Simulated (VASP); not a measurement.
Ti3Sn:

```xyz
4
Lattice="4.1569 0.0000 0.0000 0.0000 4.1569 0.0000 0.0000 0.0000 4.1569" Properties=species:S:1:pos:R:3 pbc="T T T"
Sn    0.0000    0.0000    0.0000
Ti    0.0000    2.0785    2.0785
Ti    2.0785    0.0000    2.0785
Ti    2.0785    2.0785    0.0000
```

Measurements of this composition are mostly on another form, of space group No. 194.

* Program: VASP 6.6.1
* Task: single point
* Functional: PBEsol
* Potentials or basis: VASP PAW PBE potentials, release 64 (Sn_d, Ti_sv)
* Cutoff: 520 eV
* k mesh: 7 × 7 × 7
* Occupations: fermi-dirac, width 0.05 eV
* Spin: no spin polarisation

On this cell: pressure -3.7 GPa; largest force zero by symmetry; band gap on the k mesh none (metal or under the smearing width).

The same run follows on a disturbed copy (atoms moved at random, drawn with an rms of 0.05 Å):

```
Sn Ti
1.0
     4.15693    0.00000    0.00000
     0.00000    4.15693    0.00000
     0.00000    0.00000    4.15693
Sn Ti
1 3
Direct
  0.99729 0.99839 0.98779
  0.00525 0.49918 0.50469
  0.50867 0.00175 0.49692
  0.50118 0.50941 0.99416
```

**Question.** What changes?

**Answer.** The energy (extrapolated to zero smearing) moves by +7.0 meV/atom; pressure -3.6 GPa; largest force 0.551 eV/Å; band gap on the k mesh none (metal or under the smearing width).

Forces on the atoms (eV/Å):
```
Sn   0.277  0.198  0.433
Ti  -0.046  0.104 -0.389
Ti  -0.267  0.008 -0.076
Ti   0.036 -0.310  0.033
```

Stress tensor (GPa, compression positive):
```
-3.59  0.02  0.08
 0.02 -3.54 -0.02
 0.08 -0.02 -3.54
```

Caveats: the PAW data sets were made with another functional, which shifts forces and pressure a little.

Run times: of two timed runs behind this (PBEsol single point; inputs of 4 atoms), the shorter needed 30 s of wall time and the longer 4 min, on one MPI rank of AMD EPYC 9R14 (Zen 4). Launch command: `mpirun -np 1 vasp_std > vasp.out`. The hosts were shared, so the times are rough.
